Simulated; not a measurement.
Run this with the DFT code, driven from Python and show what comes out.

`run_phonons.py`
```python
"""Lattice dynamics of Cu2Se in a supercell."""

from pathlib import Path
import warnings

import dft as az
import numpy as np
from pymatgen.core import Lattice, Structure
from pymatgen.io.ase import AseAtomsAdaptor

config = {
    "smearing": "fermi_dirac",
    "sigma": 0.1,
    "mesh": (6, 6, 6),
}

warnings.simplefilter("ignore", az.DeckWarning)

pmg_structure = Structure(
    Lattice([(0.0, 2.901009, 2.901009), (2.901009, 0.0, 2.901009), (2.901009, 2.901009, 0.0)]),
    ["Cu", "Cu", "Se"],
    [
        (0.75, 0.75, 0.75),
        (0.25, 0.25, 0.25),
        (0.0, 0.0, 0.0),
    ],
)
cell = az.Crystal.from_ase(AseAtomsAdaptor.get_atoms(pmg_structure))

# the cell itself: zone-centre modes alone
calculation = (
    cell.calculation()
    .functional(az.Functional.LDA)
    .occupations(config["smearing"], width=config["sigma"])
    .kpoints(*config["mesh"])
    .phonons("fd", supercell=1, amplitude=0.01)
)
out = calculation.run(runs_dir="out")
folder = Path(out.output_folder) / "results"
ph = out.phonons

for mode, w in enumerate(ph.gamma_omega_inv_cm, start=1):
    print(f"Gamma mode {mode:2d}: {w:8.1f} 1/cm  {w / 33.35641:7.3f} THz")
print(f"{ph.n_members} displaced supercells, sum-rule residual {ph.asr_residual_pre_ev_ang2:.1e} eV/A^2")
optical = np.sort(ph.gamma_omega_inv_cm)
print("imaginary modes at Gamma:", int((optical < -10).sum()), "- highest mode", round(float(optical[-1]), 1), "1/cm")
```

Output of `python run_phonons.py`:
```text
RunWarning: the harmonic batch's force constants are those of the typed 0.01 Å and are not confirmed by those of another step (scf.occupations.method, Limitations): at a shorter step the SCFs' stop would leave too much of the work: a tighter phonons.dr2_threshold lets one be taken
RunWarning: on the 18×18×18 q-mesh 585 entries of the irreducible table, 3.000e0 modes per cell, the lowest at -12.35 cm⁻¹, stand at or below zero and are read as no rigid motion or as one in doubt: the zero-point energy, F, S and C_V leave that weight out. [...]
Gamma mode  1:    -12.4 1/cm   -0.370 THz
Gamma mode  2:    -12.4 1/cm   -0.370 THz
Gamma mode  3:    -12.4 1/cm   -0.370 THz
Gamma mode  4:      0.0 1/cm    0.000 THz
Gamma mode  5:      0.0 1/cm    0.000 THz
Gamma mode  6:      0.0 1/cm    0.000 THz
Gamma mode  7:     72.9 1/cm    2.184 THz
Gamma mode  8:     72.9 1/cm    2.184 THz
Gamma mode  9:     72.9 1/cm    2.184 THz
3 displaced supercells, sum-rule residual 3.7e-04 eV/A^2
imaginary modes at Gamma: 3 - highest mode 72.9 1/cm
```
(Warnings from the package without file and line, shortened.)

What to keep in mind:
- The cell isn't relaxed first, so the values belong to this volume.
- For a metal this k-point mesh is coarse: on a finer one energies can move by several to tens of meV an atom and pressures by half a GPa or more, differences at one mesh by less.
- No non-analytic term is added, so at the zone centre the longitudinal optical modes of a polar crystal aren't split off.
- Some modes are imaginary (printed negative) at these settings, from an unstable structure or from unconverged force constants, so sums over modes carry no meaning.
- The structure comes from a database of computed cells and needn't be a stable or known phase.
- The structure is taken as given and the supercell is small; imaginary modes can come from an unrelaxed or unstable start.
- The script silences the warnings on its input, which a real study should read.
- The whole script took 18 s on 1 thread of Arm Neoverse V1 (shared host), peak memory 0.5 GiB.
